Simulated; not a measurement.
# GaP (P6_3mc): notebook

The runs below take GaP through single point, equation of state, with BLYP+D3(BJ).

Program: an electronic-structure code. These are calculated values, not measurements. Logs are shortened: lines on timing, memory, paths and dates and some standing lists are left out, and cuts for length are marked.

## 1. Starting point

Symmetry: P6_3mc, No. 186, hexagonal system. The conventional cell has a = 3.842 Å, b = 3.842 Å, c = 6.333 Å, α = 90.00°, β = 90.00°, γ = 120.00°. Ga (site symmetry 3m) is surrounded by 4 P at 2.36 to 2.37 Å. P (site symmetry 3m) is surrounded by 4 Ga at 2.36 to 2.37 Å.

Measurements of this composition are mostly on another form, of space group No. 216.

## 2. Single point, BLYP+D3(BJ), 19.02 Å³/atom (volume scaled by 0.94)

input.yaml

```yaml
crystal:
  lattice:
    - [3.7632944529, 0.0, 0.0]
    - [-1.8816472265, 3.2591085982, 0.0]
    - [0.0, 0.0, 6.2036529297]
  atoms:
    - { symbol: Ga, position: [0.3333333333, 0.6666666667, 5.449e-05] }
    - { symbol: Ga, position: [0.6666666667, 0.3333333333, 0.50005449] }
    - { symbol: P, position: [0.3333333333, 0.6666666667, 0.37394551] }
    - { symbol: P, position: [0.6666666667, 0.3333333333, 0.87394551] }
hamiltonian:
  xc: blyp
  pseudopotentials: { kind: paw }
  dispersion: d3bj
kpoints:
  mp_grid: { grid: [8, 8, 4] }
scf:
  occupations: { method: fermi_dirac, width: 0.05 }
output:
  forces: true
  stress: true
  eigenvalues: true
  write_density: true
  write_potential: true
  elf: true
  volumetric_format: npy
```

Potentials or basis: built-in PAW.

Started as:

```console
$ dft run input.yaml --threads 2 --pin off --max-ram 5120MiB --backend cpu --events-out ev --progress --plain --runs-dir out
```

The program printed:

```text
Warning: RAYON_NUM_THREADS=2 ignored (pool sized by the plan → 2); use --threads N
Engine: dft, aarch64-unknown-linux-gnu
Pseudopotentials: kind: paw
Pseudopotential: Ga, paw, valence charge 13, recommended cutoff 420 eV (normal), Ga.paw
Pseudopotential: P, paw, valence charge 5, recommended cutoff 420 eV (normal), P.paw
Functional definition: BLYP
  parameter beta = 0.0042
  parameter a = 0.04918
  parameter b = 0.132
  parameter c = 0.2533
  parameter d = 0.349
  exchange = b88_x(beta = beta)
  correlation = lyp_c(a = a, b = b, c = c, d = d)
Crystal: 4 atoms, lattice volume = 76.088 Å³
Basis set: ecut = 420 eV, 1509 PW (Γ), exchange–correlation on 54×54×90 points (8 copies of the dense FFT grid, shifted against one another)
Bands: 22, of which v1, the nominal top of the filled ones, is band 18 counted from 1 (17 counted from 0)
Symmetry: 12 space group operations
Space group: P63mc (ITA 186), of the structure as read, at distance tolerance 4.2e-5 Å
k-points: 30 of 256 (time reversal used)
Non-local potential: Ga, projectors of the file, l = 0: 2, l = 1: 2, l = 2: 3, l = 3: 1
Non-local potential: P, projectors of the file, l = 0: 2, l = 1: 2, l = 2: 2
PAW form: soft (Blöchl's): semilocal exchange-correlation on the pseudo side does not see the compensation charge
PAW frozen core: Ga, regenerated for the run's functional, and the local potential with it (the file was generated under x = pbe(κ = 0.804, μ = 0.2195149727645171), c = pbe(β = 0.06672455060314922))
PAW frozen core: P, regenerated for the run's functional, and the local potential with it (the file was generated under x = pbe(κ = 0.804, μ = 0.2195149727645171), c = pbe(β = 0.06672455060314922))
PAW one-centre angular grid: Ga, 590 points (default); XC on 64 Gauss nodes
PAW one-centre angular grid: P, 110 points (default); XC on 64 Gauss nodes
Initial density: superposition of atomic densities (neutral atoms: chi_scale 0, normalization atom), corrected by the library's trained network
Initial wavefunctions: pseudopotential atomic-orbital guess
Functional: x = b88, c = lyp
SCF iter   1: F=—  HF=-9109.570646 eV  |F-HF|=—  |Δ(HF+E_count)|=         —  Δρ=5.99e-3  dr2=3.34e-2  ethr=1.77e-3  ⟨swp⟩=6.2  Hψ=3290  notcnv=0
preconditioner: auto → Resta (q_TF=auto, 2.408 Å⁻¹)  ε∞=4.2  [insulator: Δε(μ)=1.593 eV  Ē_g=14.301 eV  σ=0.050 eV  W_gap=1.00  n_scr=22 (ndim 8)  ℏωp=25.5 eV  f_vac=0.016  D(μ)=0.00/eV (n_scr^D=0)  ε∞_Penn≈4.2]
SCF iter   2: F=—  HF=-9109.560024 eV  |F-HF|=—  |Δ(HF+E_count)|=   1.06e-2  Δρ=3.14e-3  dr2=9.75e-3  ethr=9.28e-5  ⟨swp⟩=2.0  Hψ=1106  notcnv=0
SCF iter   3: F=—  HF=-9109.556334 eV  |F-HF|=—  |Δ(HF+E_count)|=   3.69e-3  Δρ=6.88e-4  dr2=3.19e-4  ethr=2.71e-5  ⟨swp⟩=2.0  Hψ=920  notcnv=0
SCF iter   4: F=—  HF=-9109.556206 eV  |F-HF|=—  |Δ(HF+E_count)|=   1.28e-4  Δρ=3.08e-4  dr2=6.75e-5  ethr=8.86e-7  ⟨swp⟩=2.0  Hψ=1200  notcnv=0
SCF iter   5: F=—  HF=-9109.556163 eV  |F-HF|=—  |Δ(HF+E_count)|=   4.36e-5  Δρ=1.11e-4  dr2=7.77e-6  ethr=1.88e-7  ⟨swp⟩=2.0  Hψ=1208  notcnv=0
SCF iter   6: F=—  HF=-9109.556168 eV  |F-HF|=—  |Δ(HF+E_count)|=   5.51e-6  Δρ=1.46e-5  dr2=1.65e-7  ethr=2.16e-8  ⟨swp⟩=2.6  Hψ=1114  notcnv=0
SCF iter   7: F=-9109.556168 eV  HF=-9109.556168 eV  |F-HF|=1.59e-8  |Δ(HF+E_count)|=   1.73e-7  Δρ=4.19e-6  dr2=1.38e-8  ethr=2.78e-10  ⟨swp⟩=11.3  Hψ=4955  notcnv=0
SCF 1 converged in 7 iterations: F = -9109.556168 eV  dr2 = 1.38e-8
SCF converged after 7 iterations
Free energy (F): -9109.556168 eV
Harris-Foulkes:  -9109.556168 eV  (|F-HF|=1.59e-8)
Internal energy: -9109.556168 eV  (E = F + TS)
E sigma→0 (E₀):  -9109.556168 eV
Fermi energy:    9.157585 eV
--- Per-component energies (eV) ---
  E_band       = -80.511807
  E_kinetic    = 379.390622
  E_local      = -4321.123466  (includes V_loc(G=0)·N_el)
  E_nonlocal   = 911.592613
  E_hartree    = 2009.795257
  E_xc         = -259.706290
  E_vxc        = -234.382531  (∫ρ·V_xc dr)
  E_paw        = -5148.942502  (= ΣΔE_a)
  E_vpaw       = -835.577648  (= ΣTr[D̂ρ^β])
  E_aug_tail   = -0.000256  (compensation charges beyond the density's cutoff)
  E_ewald      = -2677.596522
  E_disp       = -3.030719  (pairwise vdW)
  E_core_change = 0.065094  (= ΣΔE_core)
  E_smearing   = -0.000000  (= −TS)
  E_closure    = 0.000000  (closes the sum)
  Σ components = -9109.556168   (vs F -9109.556168, Δ=0.00e0)
--- Forces (eV/Å), atoms counted from 1 ---
  atom   1  Ga     0.00000000    -0.00000000     0.04596358
  atom   2  Ga    -0.00000000     0.00000000     0.04596358
  atom   3  P      0.00000000    -0.00000000    -0.04596329
  atom   4  P     -0.00000000     0.00000000    -0.04596329
  max |Σ_I F_I| component: 5.86e-7 eV/Å
--- Stress (GPa, compression-positive) ---
        5.681376      -0.000000       0.000000
       -0.000000       5.681376       0.000000
        0.000000       0.000000       6.080779
  P = ⅓ Tr σ = 5.8145 GPa (58.145 kbar)
--- Band table (eV; the first three rows and the last of 30) ---
  k-point 0: bands = ["-6.5715", "-6.4692", "-6.4633", "-6.4633", "-6.4460", "-6.4460", "-6.3615", "-6.3615", "-6.3373", "-6.3373", "-4.6603", "-2.4352", "1.3331", "7.0768", "7.0768", "8.2103", "8.4073", "8.4073", "9.9540", "10.6594", "12.0643", "12.0643"]
  k-point 1: bands = ["-6.5579", "-6.4862", "-6.4614", "-6.4614", "-6.4491", "-6.4491", "-6.3574", "-6.3574", "-6.3403", "-6.3403", "-4.4453", "-2.9741", "2.2591", "6.5727", "7.2328", "7.2328", "8.1580", "8.1580", "10.1594", "11.4279", "12.2912", "12.2912"]
  k-point 2: bands = ["-6.5236", "-6.5236", "-6.4558", "-6.4558", "-6.4558", "-6.4558", "-6.3483", "-6.3483", "-6.3483", "-6.3483", "-3.8347", "-3.8347", "4.2451", "4.2451", "7.6519", "7.6519", "7.6519", "7.6519", "10.7489", "10.7489", "12.8781", "12.8781"]
  k-point 29: bands = ["-6.5829", "-6.5829", "-6.4219", "-6.4219", "-6.4183", "-6.4183", "-6.3582", "-6.3582", "-6.3473", "-6.3473", "-1.7012", "-1.7012", "1.4345", "1.4345", "4.3973", "4.3973", "6.4980", "6.4980", "10.9895", "10.9895", "13.4169", "13.4169"]
```

v_z.tsv:

```text
# z_ang	v_es[eV]	v_tot[eV]
# format = dft-planar-average/11
# xc	blyp
# density_cutoff_ev	1680
# datasets	Ga=:simpson_from_first_knot:soft:shift=-697718	P=:simpson_from_first_knot:soft:shift=-536896
# lattice	3.763294453	0.000000000	0.000000000
# lattice	-1.881647226	3.259108598	0.000000000
# lattice	0.000000000	0.000000000	6.203652930
# sites	4
# site	31	-0.000000000	2.172739065	0.000338037
# site	31	1.881647226	1.086369533	3.102164502
# site	15	-0.000000000	2.172739065	2.319828159
# site	15	1.881647226	1.086369533	5.421654624
0.000000	1.649792e0	-9.467522e0
0.137859	2.717578e0	-7.842727e0
0.275718	3.628674e0	-6.226893e0
0.413577	4.600899e0	-4.440140e0
0.551436	5.712365e0	-2.474959e0
0.689295	6.989813e0	-4.230028e-1
[... 37 lines left out ...]
5.927935	-1.370563e0	-1.305695e1
6.065794	2.301034e-1	-1.127022e1
```

It took 3.4 s on 2 threads of Arm Neoverse V1, shared host; peak memory 0.33 GiB.

What came out:

| Item | Value |
| --- | --- |
| Free energy | -9109.5562 eV |
| Pressure | 5.8 GPa |
| Largest force | 0.046 eV/Å |
| Band gap on the k mesh | 1.55 eV, direct |

Caveat: the PAW data sets come from PBE, with cores solved anew for the run's functional, which leaves a small shift of forces and pressure.

## 3. Single point, BLYP+D3(BJ), 19.43 Å³/atom (volume scaled by 0.96)

Edit input.yaml of step 2 so:

```diff
@@ -2,5 +2,5 @@
   lattice:
-    - [3.7632944529, 0.0, 0.0]
-    - [-1.8816472265, 3.2591085982, 0.0]
-    - [0.0, 0.0, 6.2036529297]
+    - [3.7897973998, 0.0, 0.0]
+    - [-1.8948986999, 3.2820608234, 0.0]
+    - [0.0, 0.0, 6.2473420659]
   atoms:
@@ -22,5 +22 @@
   eigenvalues: true
-  write_density: true
-  write_potential: true
-  elf: true
-  volumetric_format: npy
```

Potentials or basis: built-in PAW.

Started as:

```console
$ dft run input.yaml --threads 2 --pin off --max-ram 5120MiB --backend cpu --events-out ev --progress --plain --runs-dir out
```

Run time: 2.5 s. Hardware: 2 threads of Arm Neoverse V1, shared host; peak memory 0.31 GiB.

The run converged. Its results:

- Free energy: -9109.6039 eV
- Pressure: 3.7 GPa
- Largest force: 0.037 eV/Å
- Band gap on the k mesh: 1.49 eV, direct

Caveat: the PAW data sets come from PBE, with cores solved anew for the run's functional, which leaves a small shift of forces and pressure.

## 4. Single point, BLYP+D3(BJ), 19.83 Å³/atom (volume scaled by 0.98)

Edit input.yaml of step 3 so:

```diff
@@ -2,5 +2,5 @@
   lattice:
-    - [3.7897973998, 0.0, 0.0]
-    - [-1.8948986999, 3.2820608234, 0.0]
-    - [0.0, 0.0, 6.2473420659]
+    - [3.8159347595, 0.0, 0.0]
+    - [-1.9079673797, 3.3046964409, 0.0]
+    - [0.0, 0.0, 6.2904285451]
   atoms:
@@ -22 +22,5 @@
   eigenvalues: true
+  write_density: true
+  write_potential: true
+  elf: true
+  volumetric_format: npy
```

Started as:

```console
$ dft run input.yaml --threads 2 --pin off --max-ram 5120MiB --backend cpu --events-out ev --progress --plain --runs-dir out
```

It took 3.5 s on 2 threads of Arm Neoverse V1, shared host; peak memory 0.32 GiB.

It converged, with:

* Free energy: -9109.6313 eV
* Pressure: 1.8 GPa
* Largest force: 0.029 eV/Å
* Band gap on the k mesh: 1.43 eV, direct

Caveat: the PAW data sets come from PBE, with cores solved anew for the run's functional, which leaves a small shift of forces and pressure.

## 5. Single point, BLYP+D3(BJ), 20.24 Å³/atom

Edit input.yaml of step 4 so:

```diff
@@ -2,5 +2,5 @@
   lattice:
-    - [3.8159347595, 0.0, 0.0]
-    - [-1.9079673797, 3.3046964409, 0.0]
-    - [0.0, 0.0, 6.2904285451]
+    - [3.8417188846, 0.0, 0.0]
+    - [-1.9208594423, 3.3270261483, 0.0]
+    - [0.0, 0.0, 6.33293273]
   atoms:
@@ -22,5 +22 @@
   eigenvalues: true
-  write_density: true
-  write_potential: true
-  elf: true
-  volumetric_format: npy
```

Started as:

```console
$ dft run input.yaml --threads 2 --pin off --max-ram 5120MiB --backend cpu --events-out ev --progress --plain --runs-dir out
```

It took 2.6 s on 2 threads of Arm Neoverse V1, shared host; peak memory 0.32 GiB.

The run converged. Its results:

| Quantity | Value |
| --- | --- |
| Free energy | -9109.6403 eV |
| Pressure | 0.1 GPa |
| Largest force | 0.022 eV/Å |
| Band gap on the k mesh | 1.38 eV, direct |

Caveat: the PAW data sets come from PBE, with cores solved anew for the run's functional, which leaves a small shift of forces and pressure.

## 6. Single point, BLYP+D3(BJ), 20.64 Å³/atom (volume scaled by 1.02)

Edit input.yaml of step 5 so:

```diff
@@ -2,5 +2,5 @@
   lattice:
-    - [3.8417188846, 0.0, 0.0]
-    - [-1.9208594423, 3.3270261483, 0.0]
-    - [0.0, 0.0, 6.33293273]
+    - [3.867161473, 0.0, 0.0]
+    - [-1.9335807365, 3.3490600762, 0.0]
+    - [0.0, 0.0, 6.3748739041]
   atoms:
@@ -22 +22,5 @@
   eigenvalues: true
+  write_density: true
+  write_potential: true
+  elf: true
+  volumetric_format: npy
```

Potentials or basis: built-in PAW.

Started as:

```console
$ dft run input.yaml --threads 2 --pin off --max-ram 5120MiB --backend cpu --events-out ev --progress --plain --runs-dir out
```

Wall time 3.6 s (2 threads of Arm Neoverse V1, shared host); peak memory 0.33 GiB.

The run converged. Its results:

* Free energy: -9109.6330 eV
* Pressure: -1.5 GPa
* Largest force: 0.015 eV/Å
* Band gap on the k mesh: 1.33 eV, direct

Caveat: the PAW data sets come from PBE, with cores solved anew for the run's functional, which leaves a small shift of forces and pressure.

## 7. Single point, BLYP+D3(BJ), 21.05 Å³/atom (volume scaled by 1.04)

Edit input.yaml of step 6 so:

```diff
@@ -2,5 +2,5 @@
   lattice:
-    - [3.867161473, 0.0, 0.0]
-    - [-1.9335807365, 3.3490600762, 0.0]
-    - [0.0, 0.0, 6.3748739041]
+    - [3.8922736148, 0.0, 0.0]
+    - [-1.9461368074, 3.3708078289, 0.0]
+    - [0.0, 0.0, 6.4162703492]
   atoms:
@@ -22,5 +22 @@
   eigenvalues: true
-  write_density: true
-  write_potential: true
-  elf: true
-  volumetric_format: npy
```

Started as:

```console
$ dft run input.yaml --threads 2 --pin off --max-ram 5120MiB --backend cpu --events-out ev --progress --plain --runs-dir out
```

Wall time 2.7 s (2 threads of Arm Neoverse V1, shared host); peak memory 0.3 GiB.

The run converged. Its results:

| Property | Result |
| --- | --- |
| Free energy | -9109.6111 eV |
| Pressure | -2.8 GPa |
| Largest force | 0.009 eV/Å |
| Band gap on the k mesh | 1.28 eV, direct |

Caveat: the PAW data sets come from PBE, with cores solved anew for the run's functional, which leaves a small shift of forces and pressure.

## 8. Single point, BLYP+D3(BJ), 21.45 Å³/atom (volume scaled by 1.06)

Edit input.yaml of step 7 so:

```diff
@@ -2,5 +2,5 @@
   lattice:
-    - [3.8922736148, 0.0, 0.0]
-    - [-1.9461368074, 3.3708078289, 0.0]
-    - [0.0, 0.0, 6.4162703492]
+    - [3.9170658349, 0.0, 0.0]
+    - [-1.9585329174, 3.3922785213, 0.0]
+    - [0.0, 0.0, 6.457139415]
   atoms:
@@ -22 +22,5 @@
   eigenvalues: true
+  write_density: true
+  write_potential: true
+  elf: true
+  volumetric_format: npy
```

Started as:

```console
$ dft run input.yaml --threads 2 --pin off --max-ram 5120MiB --backend cpu --events-out ev --progress --plain --runs-dir out
```

Wall time 3.8 s (2 threads of Arm Neoverse V1, shared host); peak memory 0.32 GiB.

The run converged. Its results:

```
Free energy            : -9109.5761 eV
Pressure               : -4.1 GPa
Band gap on the k mesh : 1.22 eV, direct
```

Caveat: the PAW data sets come from PBE, with cores solved anew for the run's functional, which leaves a small shift of forces and pressure.

## 9. Equation of state, BLYP+D3(BJ)

Potentials or basis: built-in PAW.

No new run: the results of the series are fitted here.

What came out:

```yaml
Equilibrium_volume: 20.25 Å³/atom
Bulk_modulus_at_fixed_shape_and_positions: 81 GPa
Pressure_derivative_of_the_bulk_modulus: 4.6
```

Energy against volume, from the lowest point:
```tsv
volume (Å³/atom)	energy (meV/atom)
19.022	21.04
19.427	9.10
19.831	2.27
20.236	0.00
20.641	1.82
21.046	7.30
21.450	16.04
```

Caveat: the potentials were made for another functional, which shifts forces and pressure; the cell was scaled at fixed shape and fractional positions, which overstates the stiffness of a crystal with free parameters, most of all of layers and chains.
